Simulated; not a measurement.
# TiH2 (I4/mmm) in the unnamed code: further runs

The runs below take TiH2 through density of states, electric field gradients, with revPBE, BPBE.

All numbers are computed with the unnamed code; they aren't measurements. Logs are shortened: lines on timing, memory, paths and dates and some standing lists are left out, and cuts for length are marked.

## (1) The undisturbed crystal

It takes space group I4/mmm (No. 139, tetragonal). The conventional cell has a = 3.193 Å, b = 3.193 Å, c = 4.267 Å, α = 90.00°, β = 90.00°, γ = 90.00°. Ti (site symmetry 4/mmm) is surrounded by 8 H at 1.92 Å. Around H (site symmetry -4m2) lie 4 Ti at 1.92 Å and 2 H at 2.13 Å.

## (2) Density of states, revPBE (volume scaled by 1.25)

input.yaml

```yaml
crystal:
  lattice:
    - [-1.7197774913, 1.7197774913, 2.2982432056]
    - [1.7197774913, -1.7197774913, 2.2982432056]
    - [1.7197774913, 1.7197774913, -2.2982432056]
  atoms:
    - { symbol: Ti, position: [0.0, 0.0, 0.0] }
    - { symbol: H, position: [0.25, 0.75, 0.5] }
    - { symbol: H, position: [0.75, 0.25, 0.5] }
hamiltonian:
  xc: revpbe
  pseudopotentials: { kind: paw, core: large }
kpoints:
  mp_grid: { grid: [12, 12, 12] }
scf:
  occupations: { method: cold, width: 0.025 }
  n_extra_bands: 7
  mixing: { preconditioner: kerker }
output:
  forces: true
  stress: true
  eigenvalues: true
  dos: { projected: false, de: 0.05, nscf_kmesh: { grid: [18, 18, 18] } }
basis:
  ecutwfc: "33.1 Ry"
```

Potentials or basis: unnamed-code PAW.

Launch:

```bash
> dft run input.yaml --threads 2 --pin off --max-ram 5120MiB --backend cpu --events-out ev --progress --plain --runs-dir out
```

The log of the run:

```text
Warning: of Ti the run reads no dataset of the core that `hamiltonian.pseudopotentials.core` asks for: this build lists none beside the file that it uses, or the input names that file
Warning: RAYON_NUM_THREADS=2 ignored (pool sized by the plan → 2); use --threads N
scf.n_extra_bands = 7 over 7 filled bands (N_el = 14.0): the run solves 14 bands
Engine: dft, x86_64-unknown-linux-gnu
Pseudopotentials: kind: paw
Pseudopotential: Ti, paw, valence charge 12, recommended cutoff 420 eV (normal), Ti.paw
Pseudopotential: H, paw, valence charge 1, recommended cutoff 420 eV (normal), H.paw
Functional definition: revPBE
  parameter kappa = 1.245
  parameter beta = 0.06672455060314922
  exchange = pbe_x(kappa = kappa, mu = beta*pi^2/3)
  correlation = pbe_c(beta = beta)
Crystal: 3 atoms, lattice volume = 27.189 Å³
Basis set: ecut = 450.3484423711014 eV, 583 PW (Γ), exchange–correlation on 48×48×48 points (8 copies of the dense FFT grid, shifted against one another)
Bands: 14, of which v1, the nominal top of the filled ones, is band 7 counted from 1 (6 counted from 0)
Symmetry: 16 space group operations
Space group: I4/mmm (ITA 139), of the structure as read, at distance tolerance 3.0e-5 Å
k-points: 163 of 1728
Non-local potential: Ti, projectors of the file, l = 0: 3, l = 1: 2, l = 2: 3, l = 3: 1
Non-local potential: H, projectors of the file, l = 0: 2, l = 1: 1
PAW form: soft (Blöchl's): semilocal exchange-correlation on the pseudo side does not see the compensation charge
PAW frozen core: Ti, regenerated for the run's functional, and the local potential with it (the file was generated under x = pbe(κ = 0.804, μ = 0.2195149727645171), c = pbe(β = 0.06672455060314922))
PAW one-centre angular grid: Ti, 590 points (default); XC on 64 Gauss nodes
PAW one-centre angular grid: H, 110 points (default); XC on 64 Gauss nodes
Initial density: superposition of atomic densities (neutral atoms: chi_scale 0, normalization atom), corrected by the library's trained network
Initial wavefunctions: pseudopotential atomic-orbital guess
Functional: x = revpbe(κ = 1.245, μ = 0.2195149727645171), c = pbe(β = 0.06672455060314922)
SCF iter   1: F=—  HF=-2535.665163 eV  |F-HF|=—  |Δ(HF+E_count)|=         —  Δρ=5.09e-3  dr2=4.20e-3  ethr=1.77e-3  ⟨swp⟩=4.6  Hψ=10385  notcnv=0
SCF iter   2: F=—  HF=-2535.664988 eV  |F-HF|=—  |Δ(HF+E_count)|=   1.75e-4  S|Δr|=    0.00e0  Δρ=2.75e-3  dr2=9.20e-4  ethr=3.00e-5  ⟨swp⟩=2.0  Hψ=4370  notcnv=0  defer=338
SCF iter   3: F=—  HF=-2535.665380 eV  |F-HF|=—  |Δ(HF+E_count)|=   3.92e-4  S|Δr|=    0.00e0  Δρ=8.15e-4  dr2=1.11e-4  ethr=6.57e-6  ⟨swp⟩=1.0  Hψ=1941  notcnv=0  defer=338
SCF iter   4: F=—  HF=-2535.665422 eV  |F-HF|=—  |Δ(HF+E_count)|=   4.19e-5  S|Δr|=    0.00e0  Δρ=1.78e-4  dr2=8.03e-6  ethr=7.90e-7  ⟨swp⟩=1.8  Hψ=2131  notcnv=0  defer=338
SCF iter   5: F=—  HF=-2535.665439 eV  |F-HF|=—  |Δ(HF+E_count)|=   1.66e-5  S|Δr|=    0.00e0  Δρ=4.32e-5  dr2=4.98e-7  ethr=5.74e-8  ⟨swp⟩=2.2  Hψ=2375  notcnv=0  defer=338
SCF iter   6: F=-2535.665439 eV  HF=-2535.665439 eV  |F-HF|=7.20e-9  |Δ(HF+E_count)|=   6.51e-9  S|Δr|=    0.00e0  Δρ=1.16e-5  dr2=2.62e-8  ethr=7.14e-10  ⟨swp⟩=7.0  Hψ=9788  notcnv=0
SCF 1 converged in 6 iterations: F = -2535.665439 eV  dr2 = 2.62e-8
NSCF: frozen V_eff on 480 k-points
SCF converged after 6 iterations
Stability not checked: this state was not tested for a lower state beside it, because cold or Methfessel-Paxton smearing, or corrected tetrahedra, fill the levels in a way that the test cannot read (fill_not_monotonic; see scf.lower_state_search)
Free energy (F): -2535.665439 eV
Harris-Foulkes:  -2535.665439 eV  (|F-HF|=7.20e-9)
Internal energy: -2535.665671 eV  (E = F + TS)
E sigma→0 (E₀):  -2535.665516 eV
Entropy (-TS):   0.000232 eV (0.077 meV/atom)
Fermi energy:    9.111407 eV
--- Per-component energies (eV) ---
  E_band       = -214.390546
  E_kinetic    = 294.989937
  E_local      = -1002.866243  (includes V_loc(G=0)·N_el)
  E_nonlocal   = 10.063892
  E_hartree    = 399.117543
  E_xc         = -114.629665
  E_vxc        = -143.862559  (∫ρ·V_xc dr)
  E_paw        = -1051.130589  (= ΣΔE_a)
  E_vpaw       = -170.951429  (= ΣTr[D̂ρ^β])
  E_aug_tail   = -0.001641  (compensation charges beyond the density's cutoff)
  E_ewald      = -1071.171109
  E_core_change = -0.037795  (= ΣΔE_core)
  E_smearing   = 0.000232  (= −TS)
  E_closure    = 0.000000  (closes the sum)
  Σ components = -2535.665439   (vs F -2535.665439, Δ=0.00e0)
--- Forces (eV/Å), atoms counted from 1 ---
  atom   1  Ti    -0.00000000     0.00000000    -0.00000000
  atom   2  H      0.00000000     0.00000000     0.00000000
  atom   3  H      0.00000000    -0.00000000     0.00000000
  max |Σ_I F_I| component: 1.08e-19 eV/Å
--- Stress (GPa, compression-positive) ---
      -19.317122       0.000000       0.000000
        0.000000     -19.317122       0.000000
        0.000000       0.000000     -18.282322
  P = ⅓ Tr σ = -18.9722 GPa (-189.722 kbar)
--- Band table (eV; the first three rows and the last of 163) ---
  k-point 0: bands = ["-48.5948", "-24.7004", "-24.7004", "-24.6877", "-0.2407", "8.8550", "8.8550", "9.0898", "9.2917", "10.0200", "10.3297", "21.3240", "23.0259", "23.0259"]
  k-point 1: bands = ["-48.5931", "-24.7117", "-24.7033", "-24.6919", "-0.0629", "7.6947", "8.9455", "9.1585", "9.9284", "10.3236", "10.5428", "20.2070", "21.9750", "22.4168"]
  k-point 2: bands = ["-48.5886", "-24.7422", "-24.7112", "-24.7033", "0.4564", "6.5133", "9.2130", "9.3640", "9.5617", "10.3896", "11.9607", "18.6785", "20.2749", "20.6623"]
  k-point 162: bands = ["-48.5660", "-24.8516", "-24.7685", "-24.7685", "3.8491", "4.5372", "6.9152", "10.7936", "10.8475", "10.8475", "14.8896", "14.9911", "15.0649", "15.0649"]
```

Run time: 4.9 s. Hardware: 2 threads of Intel Xeon Platinum 8375C at 2.90GHz (Ice Lake), shared host; peak memory 0.4 GiB.

What came out:

- Free energy: -2535.6654 eV
- Pressure: -19.0 GPa
- Band gap on the k mesh: none (metal or under the smearing width)
- Density of states at the Fermi level: 1.60 states/eV per cell

States per cell in windows of 1 eV (zero at the Fermi level; states under -8 eV left out):
| from (eV) | total |
| --- | --- |
| -8.0 | 0.34 |
| -7.0 | 0.64 |
| -6.0 | 0.87 |
| -5.0 | 1.51 |
| -4.0 | 0.31 |
| -3.0 | 0.13 |
| -2.0 | 0.72 |
| -1.0 | 1.20 |
| 0.0 | 2.30 |
| 1.0 | 3.08 |
| 2.0 | 0.79 |
| 3.0 | 1.34 |
| 4.0 | 0.59 |
| 5.0 | 0.64 |
| 6.0 | 1.19 |
| 7.0 | 1.18 |

Caveat: the PAW data sets come from PBE, with cores solved anew for the run's functional, which leaves a small shift of forces and pressure.

## (3) Electric field gradients, BPBE, non-collinear spin, ferromagnetic start (cell strained at random at fixed volume)

input.yaml

```yaml
crystal:
  lattice:
    - [-1.598028, 1.619033, 2.104446]
    - [1.63137, -1.620564, 2.130541]
    - [1.568812, 1.591348, -2.105591]
  atoms:
    - { symbol: Ti, position: [0.0, 0.0, 0.0], spin: 1.0, spin_axis: [1.0, 0.0, 0.0] }
    - { symbol: H, position: [0.25, 0.75, 0.5] }
    - { symbol: H, position: [0.75, 0.25, 0.5] }
hamiltonian:
  xc: { exchange: b88, correlation: pbe }
  pseudopotentials: { kind: paw, source: jth }
magnetization:
  noncollinear: true
  spin_orbit: false
kpoints:
  mp_grid: { grid: [12, 12, 12] }
scf:
  occupations: { method: methfessel_paxton, width: 0.1 }
output:
  forces: true
  stress: true
  eigenvalues: true
  efg: {}
```

Potentials or basis: JTH PAW.

Launch:

```bash
> dft run input.yaml --threads 2 --pin off --max-ram 5120MiB --backend cpu --events-out ev --progress --plain --runs-dir out
```

The log of the run:

```text
Warning: the checks of this Ti dataset prove no rule for summing its radial tables, as where they were carried onto another mesh than they were made on, and Gregory's rule is taken, under which a leading mesh point left out moves its sums only by what lay on the interval it spanned. That does not make them correct, and they differ from Quantum ESPRESSO's on this file; a re-export a fraction of a mesh step off can move them. hamiltonian.pseudopotentials.radial_quadrature: simpson_from_first_knot sums it by `pw.x`'s rule; on a PAW file no value gives `pw.x`'s numbers. What more to know: hamiltonian.pseudopotentials.radial_quadrature, in the input reference
Warning: the checks of this H dataset prove no rule for summing its radial tables, as where they were carried onto another mesh than they were made on, and Gregory's rule is taken, under which a leading mesh point left out moves its sums only by what lay on the interval it spanned. That does not make them correct, and they differ from Quantum ESPRESSO's on this file; a re-export a fraction of a mesh step off can move them. hamiltonian.pseudopotentials.radial_quadrature: simpson_from_first_knot sums it by `pw.x`'s rule; on a PAW file no value gives `pw.x`'s numbers. What more to know: hamiltonian.pseudopotentials.radial_quadrature, in the input reference
Warning: RAYON_NUM_THREADS=2 ignored (pool sized by the plan → 2); use --threads N
[... 2 set-up lines as earlier in the session ...]
Pseudopotential: Ti, paw, valence charge 12, recommended cutoff 1230 eV (normal), Ti.paw
Pseudopotential: H, paw, valence charge 1, recommended cutoff 630 eV (normal), H.paw
Functional definition: unnamed
  exchange = b88_x
  correlation = pbe_c
this run first makes a single point of its starting geometry on two collinear spin channels, or without spin where it has no moments, for its own SCFs to start from. `scf.lower_state_search: off` leaves that single point out
Crystal: 3 atoms, lattice volume = 21.752 Å³
Basis set: ecut = 1230 eV, 2115 PW (Γ), exchange–correlation on 72×72×72 points (8 copies of the dense FFT grid, shifted against one another)
Bands: 12, of which v1, the nominal top of the filled ones, is band 7 counted from 1 (6 counted from 0)
Symmetry: 2 space group operations
Space group: P-1 (ITA 2), of the structure as read, at distance tolerance 2.8e-5 Å
Magnetic group: BNS 2.4 (UNI 4), of the structure as read, at distance tolerance 2.8e-5 Å
k-points: 868 of 1728
Non-local potential: Ti, projectors of the file, l = 0: 2, l = 1: 2, l = 2: 2
[... 5 set-up lines as earlier in the session ...]
Initial density: superposition of atomic densities (chi_scale 0.1, normalization cell, long waves kept (reshape's long-wave potential 0.00 eV rms))
Starting moments: Σ|m| = 1 μB on 1 of 3 sites
[... 1 set-up line as earlier in the session ...]
[... 48 lines left out ...]
--- Per-component energies (eV) ---
  E_band       = -172.733507
  E_kinetic    = 241.874574
  E_local      = -937.863222  (includes V_loc(G=0)·N_el)
  E_nonlocal   = 121.652055
  E_hartree    = 337.749543
  E_xc         = -108.384258
  E_vxc        = -124.484472  (∫ρ·V_xc dr)
  E_paw        = -1039.333539  (= ΣΔE_a)
  E_vpaw       = -149.411561  (= ΣTr[D̂ρ^β])
  E_aug_tail   = 0.000008  (compensation charges beyond the density's cutoff)
  E_ewald      = -1153.925978
  E_core_change = -0.012377  (= ΣΔE_core)
  E_smearing   = 0.000668  (= −TS)
  E_closure    = 0.000000  (closes the sum)
  Σ components = -2538.242527   (vs F -2538.242527, Δ=0.00e0)
--- Forces (eV/Å), atoms counted from 1 ---
  atom   1  Ti     0.00000000     0.00000000     0.00000000
  atom   2  H     -0.06006222    -0.00031769     0.01389952
  atom   3  H      0.06006222     0.00031769    -0.01389952
  max |Σ_I F_I| component: 0.00e0 eV/Å
--- Stress (GPa, compression-positive) ---
       -0.784142       0.154648      -0.788886
        0.154648      -1.340996      -0.049823
       -0.788886      -0.049823      -0.945259
  P = ⅓ Tr σ = -1.0235 GPa (-10.235 kbar)
--- PAW observables at the nuclei: V_zz in 10²¹ V/m², potentials from the cell's mean, atoms counted from 1 ---
  atom   1  Ti V_zz =    -0.707432   η = 0.3353   by run symmetry: allowed
            electrostatic potential = -2527.986987 V   contact ρ = none
  atom   2  H  V_zz =    +0.041721   η = 0.6788   by run symmetry: allowed
            electrostatic potential = -45.751213 V   contact ρ = none
  atom   3  H  V_zz =    +0.041721   η = 0.6788   by run symmetry: allowed
            electrostatic potential = -45.751213 V   contact ρ = none
--- Band table (eV; the first three rows and the last of 868) ---
  k-point 0: bands = ["-45.1525", "-45.1525", "-21.2682", "-21.2682", "-21.2557", "-21.2557", "-21.2299", "-21.2299", "1.5584", "1.5584", "11.6609", "11.6609", "11.7641", "11.7641", "12.0756", "12.0756", "12.5715", "12.5715", "13.2770", "13.2770", "13.7819", "13.7819"]
  k-point 1: bands = ["-45.1476", "-45.1476", "-21.2816", "-21.2816", "-21.2747", "-21.2747", "-21.2413", "-21.2413", "1.7810", "1.7810", "10.4398", "10.4398", "11.7895", "11.7895", "12.1544", "12.1544", "13.1839", "13.1840", "13.7295", "13.7295", "14.0451", "14.0451"]
  k-point 2: bands = ["-45.1343", "-45.1343", "-21.3537", "-21.3537", "-21.2935", "-21.2935", "-21.2683", "-21.2683", "2.4268", "2.4268", "9.0040", "9.0040", "12.1664", "12.1664", "12.4167", "12.4167", "12.7007", "12.7007", "13.7834", "13.7834", "15.8514", "15.8514"]
  k-point 867: bands = ["-45.0687", "-45.0687", "-21.6127", "-21.6127", "-21.4186", "-21.4186", "-21.4118", "-21.4118", "5.7509", "5.7509", "7.4703", "7.4703", "9.1835", "9.1835", "14.3725", "14.3725", "14.4424", "14.4424", "14.5439", "14.5439", "19.0434", "19.0434"]
```

Run time: 2.7 min. Hardware: 2 threads of Intel Xeon Platinum 8375C at 2.90GHz (Ice Lake), shared host; peak memory 4 GiB.

Results:

| Property | Result |
| --- | --- |
| Free energy | -2538.2425 eV |
| Pressure | -1.0 GPa |
| Largest force | 0.062 eV/Å |
| Band gap on the k mesh | none (metal or under the smearing width) |
| Net moment | 0.00 μB per cell |
| Absolute moment | 0.00 μB per cell |

Forces in eV/Å, atoms in the order of the input:
```
Ti   0.000  0.000  0.000
H   -0.060  0.000  0.014
H    0.060  0.000 -0.014
```

Stress tensor (GPa, compression positive):
```
-0.78  0.15 -0.79
 0.15 -1.34 -0.05
-0.79 -0.05 -0.95
```

Moments on the atoms (μB; x, y, z):
```
Ti  0.00 0.00 0.00
H   0.00 0.00 0.00
H   0.00 0.00 0.00
```

Caveat: the starting moments weren't kept.

## (4) For comparison

An earlier run on the cell as given: functional PBE; potentials or basis unnamed-code PAW; cutoff 420 eV (not typed: the program's choice for these potentials); k mesh 12 × 12 × 12; occupations fermi-dirac, width 0.05 eV; no spin polarisation.

* Pressure: -1.0 GPa
* Band gap on the k mesh: none (metal or under the smearing width)

## (5) Summary

```csv
task,level,potentials or basis,spin,cell,cutoff (eV),smearing,other keys,gap on the mesh (eV),pressure (GPa)
density of states,revPBE,unnamed-code PAW,off,volume scaled by 1.25,450,cold 0.025 eV,scf.occupations.method = cold; scf.occupations.width = 0.025; …,none,-19.0
electric field gradients,BPBE,JTH PAW,"non-collinear, ferromagnetic start",cell strained at random at fixed volume,1230,methfessel-paxton 0.1 eV,-,none,-1.0
single point,PBE,unnamed-code PAW,off,as given,420,fermi-dirac 0.05 eV,-,none,-1.0
```

Alike in all rows: k mesh 12 × 12 × 12.

Caveats: the PAW data sets come from PBE, with cores solved anew for the run's functional, which leaves a small shift of forces and pressure (some runs); the starting moments weren't kept (some runs).

Total energies depend on the potentials used, so only differences within one code and one set of settings carry meaning.
